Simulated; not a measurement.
Crystal: TiRh.

```
Rh Ti
1.0
     2.98800    0.00000    0.00000
     0.00000    2.98800    0.00000
     0.00000    0.00000    3.35000
Rh Ti
1 1
Direct
  0.00000 0.00000 0.00000
  0.50000 0.50000 0.50000
```

Program: an electronic-structure code. Alike in all runs: task band structure; potentials or basis built-in PAW; cell as given; smearing fermi-dirac 0.05 eV.

Question: Order these runs on this cell by their pressure, lowest first.
A. level PBEsol; spin off; k mesh 9 × 9 × 8; cutoff (eV) 420
B. level r2SCAN; spin off; k mesh 9 × 9 × 8; cutoff (eV) 500
C. level BLYP; spin off; k mesh 9 × 9 × 8; cutoff (eV) 420
D. level LDA; spin SOC, no magnetisation; k mesh 7 × 7 × 6; cutoff (eV) 420

Answer: D (-12.1 GPa), A (-6.7 GPa), B (-3.0 GPa), C (7.8 GPa).

Caveats: the PAW data sets come from PBE, with cores solved anew for the run's functional, which leaves a small shift of forces and pressure.

Runs at the PBE level aren't shown here.

Run times: 4 timed runs behind this (inputs of 2 atoms) took 4.6 to 27 s of wall time each, on 2 threads of AMD EPYC (Zen 3). The hosts were shared, and the program was a development build.
